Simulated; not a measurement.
Computed with DFT PBE, scalar-relativistic, plane waves, PAW.

Plane waves to 420 eV, a k mesh through Γ of 9×9×9 on the computed 4-atom cell and Gaussian smearing (0.02 eV); no spin polarisation.

Structure with the computed forces (eV/Å) in the last three columns:

```xyz
4
Lattice="1.7292 0.9983 4.5887 -1.5755 0.9730 4.5368 0.0549 -1.8509 4.5369" Properties=species:S:1:pos:R:3:forces:R:3 pbc="T T T" pressure_GPa=9.03
Na   -0.0551    0.0954    0.0000    0.4830   -0.8370    0.0000
H     0.0784    0.1050    6.8312    0.2500   -0.4340    0.0000
F     0.0426   -0.0689    5.7342   -0.2340    0.7120   -0.7140
F     0.2469    0.0491    7.9281   -0.5000    0.5580    0.7140
```

Stress tensor (GPa, compression positive):

```
 5.91 -0.98  2.81
-0.98  7.05  1.62
 2.81  1.62 14.12
```

Time and hardware: the PBE single point behind this (4 atoms in its input) took 35 s (wall time) on one thread (processor not recorded). The program was a development build.
